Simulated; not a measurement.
A 2-atom cell of YN started from a crystallographic database, relaxed with r2SCAN in a PAW code. The symmetry is Fm-3m (No. 225, cubic); a = 4.896 Å in the conventional setting, 14.67 Å³ an atom. Around Y lie 6 N at 2.45 Å; around N lie 6 Y at 2.45 Å.

The axes x, y and z are those of this cell:
```yaml
crystal:
  lattice:
    - [0.00000, 2.44805, 2.44805]
    - [2.44805, 0.00000, 2.44805]
    - [2.44805, 2.44805, 0.00000]
  atoms:
    - { symbol: Y, position: [0.00000, 0.00000, 0.00000] }
    - { symbol: N, position: [0.50000, 0.50000, 0.50000] }
```

Unstrained: The r2SCAN gap is indirect, 0.582 eV (Γ to X), below the direct gap of 0.983 eV at X. The HSE06 gap is indirect, 1.094 eV (Γ to X), below the direct gap of 1.561 eV at X. Meshes: r2SCAN 10×10×10, HSE06 6×6×6. Strains are changes of length per length, and xy shears are angles. After each strain the atoms were relaxed again with r2SCAN within the symmetry that the strain leaves, so tilts or polar shifts that break it weren't tested; points keep the names that they have in the unstrained zone. No spin polarisation and no zero-point or thermal motion.

Q: One strain changed the r2SCAN stress by xx +0.02, yy +0.02, zz -0.04, xy -2.58 GPa (compression positive) and the gap by -0.049 eV (r2SCAN), -0.048 eV (HSE06). Which kind of strain was it, and roughly how large?

A: Xy shear, engineering strain (angle) +1.96 %. The pattern of the stress gives the kind; the size needs the stiffness, so it is an estimate.

Q: Apply epitaxial +2.73 % in the xy plane, free normal strain -1.33 %. How far does the gap move, against the unstrained cell?

A: r2SCAN: the gap goes from 0.582 to 0.457 eV (-0.125 eV); with r2SCAN the top three valence levels at Γ, degenerate before, become 1+2 from the top over 162 meV. HSE06: the gap goes from 1.094 to 1.006 eV (-0.088 eV). The r2SCAN energy rises by 23.2 meV an atom.

The meshes of the hybrids are coarse, so their gaps aren't converged to the digits shown.

The splittings at Γ are without spin-orbit coupling, which regroups them where it is of like size or larger.

Wall time of the runs with 2 atoms in the input: r2SCAN single point (3 runs), 1.5 to 7.9 s each; HSE06 single point (3 runs), 20 s to 2.2 min each. They ran on 4 threads of Intel Xeon Platinum 8259CL (Skylake/Cascade Lake) or Intel Xeon at 2.5 GHz (Skylake/Cascade Lake). Launch command: `dft run input.yaml --threads 4 --pin off --max-ram 5529MiB --backend cpu --events-out ev --progress --plain --runs-dir out`. This isn't a like-for-like benchmark. The hosts were shared, and the program was a development build.
